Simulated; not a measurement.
## Varying the input for Na2HgO2

All trials start from this input:

```yaml
crystal:
  lattice:
    - [-1.71, 1.71, 6.66]
    - [1.71, -1.71, 6.66]
    - [1.71, 1.71, -6.66]
  atoms:
    - { symbol: Na, position: [0.325, 0.325, 0.0] }
    - { symbol: Na, position: [0.675, 0.675, 0.0] }
    - { symbol: Hg, position: [0.0, 0.0, 0.0] }
    - { symbol: O, position: [0.147, 0.147, 0.0] }
    - { symbol: O, position: [0.853, 0.853, 0.0] }
basis:
  ecutwfc: 420
kpoints:
  mp_grid: { grid: [6, 6, 6] }
hamiltonian:
  xc: pbe
scf:
  occupations: { method: gaussian, width: 0.1 }
output:
  forces: true
  stress: true
  eigenvalues: true
```

Command:

```bash
dft run input.yaml --threads 1 --pin off --max-ram 1331MiB --backend cpu --events-out ev --progress --plain --runs-dir out
```

The run converges in 6 SCF iterations on 30 irreducible k-points: pressure 2.98 GPa, largest force 0.666 eV/Å, gap on the sampled k-points 1.89 eV.

These settings were drawn at random to show what each does; none of the numbers is a converged property of the crystal. Each trial's input is given as a difference from the reference's; energies are extrapolated to zero smearing where there is one, and pressure is positive in compression.

Trial 1:

```diff
 kpoints:
-  mp_grid: { grid: [6, 6, 6] }
+  mp_grid: { grid: [2, 2, 2] }
 scf:
+  max_iter: 60
```

The run converges in 7 SCF iterations on 4 irreducible k-points: energy 110 meV per atom above the reference, pressure 5.49 GPa, largest force 0.627 eV/Å, gap on the sampled k-points 1.87 eV.

Trial 2:

```diff
 basis:
+  xc_grid: 1
```

The run converges in 6 SCF iterations on 30 irreducible k-points: energy 0.07 meV per atom above the reference, pressure 2.98 GPa, largest force 0.667 eV/Å, gap on the sampled k-points 1.89 eV.

Trial 3:

```diff
 hamiltonian:
-  xc: pbe
+  xc: pbesol
```

The run converges in 7 SCF iterations on 30 irreducible k-points: pressure -0.03 GPa, largest force 0.324 eV/Å, gap on the sampled k-points 1.81 eV.

Trial 4 (volume scaled):

```diff
 crystal:
   lattice:
-    - [-1.71, 1.71, 6.66]
-    - [1.71, -1.71, 6.66]
-    - [1.71, 1.71, -6.66]
+    - [-1.5226415525, 1.5226415525, 5.9302881519]
+    - [1.5226415525, -1.5226415525, 5.9302881519]
+    - [1.5226415525, 1.5226415525, -5.9302881519]
+  symmetry: { time_reversal: false }
 basis:
-  ecutwfc: 420
+  ecutwfc: 260
+  ecutrho_ratio: 5
 kpoints:
-  mp_grid: { grid: [6, 6, 6] }
+  mp_grid: { grid: [2, 2, 2] }
+  band_path: { path: [VBM, CBM], npoints: 5 }
```

The program refuses the input:

```text
Error: inconsistent input (crystal.symmetry.time_reversal, crystal.symmetry.detect): time_reversal: false is refused where crystal.symmetry.detect is not typed false — with detection left on, false cannot take time reversal from the run: detection, or the section that takes its place, decides whether it is kept …
```

Next try, with these keys changed back:

```diff
 crystal:
   lattice:
-    - [-1.5226415525, 1.5226415525, 5.9302881519]
-    - [1.5226415525, -1.5226415525, 5.9302881519]
-    - [1.5226415525, 1.5226415525, -5.9302881519]
+    - [-1.71, 1.71, 6.66]
+    - [1.71, -1.71, 6.66]
+    - [1.71, 1.71, -6.66]
```

The message stays the same; the change is kept.

Next try, with these keys changed back:

```diff
 crystal:
-  symmetry: { time_reversal: false }
```

The run converges in 7 SCF iterations on 4 irreducible k-points: energy 961 meV per atom above the reference, pressure 5.71 GPa, largest force 0.484 eV/Å, gap on the sampled k-points 1.93 eV. It warns that the cutoff lies under the recommended one, 420 eV for these potentials.

Trial 5:

```diff
 basis:
+  xc_grid: 1
 kpoints:
-  mp_grid: { grid: [6, 6, 6] }
+  mp_grid: { grid: [1, 1, 2] }
+  band_path: { path: [VBM, CBM], npoints: 5 }
 scf:
-  occupations: { method: gaussian, width: 0.1 }
+  occupations: { method: cold }
+  algorithm: direct_min
+  max_iter: 80
+  convergence: { dr2_threshold: "1e-4 eV" }
```

The run converges in 7 SCF iterations on 2 irreducible k-points: energy 263 meV per atom above the reference, pressure 6.70 GPa, largest force 0.436 eV/Å, gap on the sampled k-points 1.95 eV. It warns that the SCF threshold is loose for the forces; that the SCF threshold is loose for the stress; that the mesh lowers the symmetry.

Trial 6 (volume scaled):

```diff
 crystal:
   lattice:
-    - [-1.71, 1.71, 6.66]
-    - [1.71, -1.71, 6.66]
-    - [1.71, 1.71, -6.66]
+    - [-1.6727128503, 1.6727128503, 6.5147763643]
+    - [1.6727128503, -1.6727128503, 6.5147763643]
+    - [1.6727128503, 1.6727128503, -6.5147763643]
 basis:
+  ecutrho_ratio: 2
 scf:
+  max_iter: 93
```

The run converges in 6 SCF iterations on 30 irreducible k-points: energy 32.3 meV per atom above the reference, pressure 9.17 GPa, largest force 1.540 eV/Å, gap on the sampled k-points 1.78 eV. It warns that the density cutoff lies under the recommended one.

Trial 7 (volume scaled):

```diff
 crystal:
   lattice:
-    - [-1.71, 1.71, 6.66]
-    - [1.71, -1.71, 6.66]
-    - [1.71, 1.71, -6.66]
+    - [-1.8852301492, 1.8852301492, 7.3424753179]
+    - [1.8852301492, -1.8852301492, 7.3424753179]
+    - [1.8852301492, 1.8852301492, -7.3424753179]
 basis:
-  ecutwfc: 420
+  ecutwfc: 330
 scf:
+  max_iter: 30
+  convergence: { dr2_threshold: "1e-8 eV" }
```

The run converges in 8 SCF iterations on 30 irreducible k-points: energy 226 meV per atom above the reference, pressure -8.44 GPa, largest force 1.352 eV/Å, gap on the sampled k-points 0.92 eV. It warns that the cutoff lies under the recommended one, 420 eV for these potentials; that the SCF threshold is loose for the stress.

Trial 8:

```diff
 basis:
+  xc_grid: 2
 kpoints:
-  mp_grid: { grid: [6, 6, 6] }
+  mp_grid: { grid: [4, 4, 4], shift: [0, 0, 0.5] }
 scf:
-  occupations: { method: gaussian, width: 0.1 }
+  occupations: { method: fixed }
```

The run converges in 6 SCF iterations on 15 irreducible k-points: energy 2.22 meV per atom below the reference, pressure 2.88 GPa, largest force 0.666 eV/Å, gap on the sampled k-points 2.45 eV. It warns that the mesh lowers the symmetry.

Wall-clock times with 5 atoms in the input, where recorded: PBE single point (8 runs), 2.6 to 29 s each; PBEsol single point, 7.6 s. They ran on one thread (processor not recorded). Each time covers all that its run computed. The program was a development build.
